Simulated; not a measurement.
The calculation used DFT PBE, scalar-relativistic, plane waves, PAW. Settings: cutoff 420 eV, Γ-centred meshes spaced at most about 0.3 Å⁻¹, and about 0.25 Å⁻¹ or finer for metals (2π included), Gaussian smearing. No spin polarisation.

Temperature and zero-point effects are left out.

Problem. Which of these relaxed structures of BeAu is the lowest in energy?
A.

```
Be Au
1.0
     3.34705    0.00000    0.00000
    -1.67352    2.89863    0.00000
     0.00000    0.00000    2.92359
Be Au
1 1
Direct
  0.66667 0.33333 0.00000
  0.00000 0.00000 0.50000
```

B.

```
Be Au
1.0
     0.00000    2.60450    2.60450
     2.60450    0.00000    2.60450
     2.60450    2.60450    0.00000
Be Au
1 1
Cartesian
  1.3022 1.3022 1.3022
  0.0000 0.0000 0.0000
```

C.

```
Be Au
1.0
     2.76847    0.00000    0.00000
    -1.38423    2.39756    0.00000
     0.00000    0.00000    4.69179
Be Au
1 1
Cartesian
  0.0000 0.0000 0.0000
  0.0000 0.0000 2.3459
```

D.

```
Be Au
1.0
     4.71290    0.00000    0.00000
     0.00000    4.71290    0.00000
     0.00000    0.00000    4.71290
Be Au
4 4
Direct
  0.15411 0.34589 0.65411
  0.34589 0.65411 0.15411
  0.65411 0.15411 0.34589
  0.84589 0.84589 0.84589
  0.84632 0.65368 0.34632
  0.65368 0.34632 0.84632
  0.34632 0.84632 0.65368
  0.15368 0.15368 0.15368
```

Solution. D. The next of these, A, lies 101 meV/atom higher. Forms: D FeSi (B20) type, P2_13; A tungsten carbide type, P-6m2; B zinc blende type, F-43m; C P6/mmm. Counting all near atoms (those within 1.25 times the shortest distance at each site; a plus sign parts nearer from farther groups): D has Be 7+6, Au 7+6; A has Be 6+2, Au 6+2; B has Be 4, Au 4; C has Be 2+6, Au 2+6. Origin: A, B and C, invented; D, reached from a Materials Project cell.

These runs have no spin–orbit coupling, which can matter for Au. Cells relaxed within their symmetry can be saddle points. Some candidate types were left out of the draw beforehand, so a known form may be missing.
